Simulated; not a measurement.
CdBr2:

```
Cd Br
1.0
     1.97500    1.14027    6.22333
    -1.97500    1.14027    6.22333
     0.00000   -2.28053    6.22333
Cd Br
1 2
Direct
  0.00000 0.00000 0.00000
  0.75000 0.75000 0.75000
  0.25000 0.25000 0.25000
```

```yaml
Program: an electronic-structure code
Task: relaxation of cell and atoms
Functional: PBE
Dispersion: D4
Potentials_or_basis: built-in PAW
Cutoff: "420 eV (not typed: the program's choice for these potentials)"
k_mesh: 8 × 8 × 8
Occupations: fermi-dirac, width 0.05 eV
Spin: no spin polarisation
```

At the start: volume 28.03 Å³/atom.

Problem. How do energy, volume and symmetry change on relaxing?

Solution. It ends after 5 steps and the volume is 29.14 Å³/atom (+4.0 %); space group R-3m (No. 166, to 0.05 Å).

The path:
```tsv
step	energy change (eV)	largest force (eV/Å)	volume (Å³)
1	0.0000	0.2318	84.09
2	-0.0094	0.1987	86.92
3	-0.0156	0.0171	88.11
4	-0.0162	0.0009	87.43
5	-0.0167	0.0008	87.43
```

Final structure:
```
Cd Br
1.0
     2.00067    1.15509    6.30559
    -2.00067    1.15509    6.30559
     0.00000   -2.31018    6.30559
Cd Br
1 2
Direct
  0.00000 0.00000 0.00000
  0.74989 0.74989 0.74989
  0.25011 0.25011 0.25011
```

Caveat: the plane-wave basis is chosen anew once the cell has moved, so the energies of steps on either side of that aren't comparable.

Time and hardware: the PBE+D4 cell relaxation behind this (3 atoms in its input) took 19 s of wall time on 2 threads of Arm Neoverse V1, with a peak memory of 0.41 GiB. Command: `dft run input.yaml --threads 2 --pin off --max-ram 5632MiB --backend cpu --events-out ev --progress --plain --runs-dir out`. The host was shared with other jobs. The program was a development build.
